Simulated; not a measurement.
The system is Al2O3.

```
CELL_PARAMETERS angstrom
1.50084 0.86651 5.76671
-1.50084 0.86651 5.76671
0.00000 -1.73302 5.76671
ATOMIC_POSITIONS crystal
Al 0.30674 0.30674 0.30674
Al 0.80706 0.80706 0.80706
O 0.19349 0.19349 0.19349
O 0.41788 0.41788 0.41788
O 0.97183 0.97183 0.97183
```

Measurements of this composition are mostly on another form, of space group No. 167.

Base run:

```yaml
Program: an electronic-structure code
Functional: LDA
Potentials_or_basis: all-electron LAPW, scalar-relativistic
Cutoff: 439 eV (chosen from the basis error)
Basis_error_allowed: 0.002 eV/atom
k_mesh: 10 × 10 × 10
Occupations: fermi-dirac, width 0.05 eV
Spin: no spin polarisation
```

Its results: band gap on the k mesh 4.22 eV, direct; pressure -3.6 GPa; largest force 0.018 eV/Å.

Task: The run is repeated on the same cell with these changes: functional from LDA to PBEsol. What comes out?

Result: Band gap on the k mesh 4.19 eV, direct; pressure 2.6 GPa; largest force 0.062 eV/Å.

PBEsol binds less tightly than LDA, so the same cell stands under more pressure.

Wall time of the runs with 5 atoms in the input: PBEsol band structure, 17 s; LDA band structure, 20 s. They ran on 4 threads of Intel Xeon 6975P-C (Granite Rapids). This isn't a like-for-like benchmark. The hosts were shared, and the program was a development build.
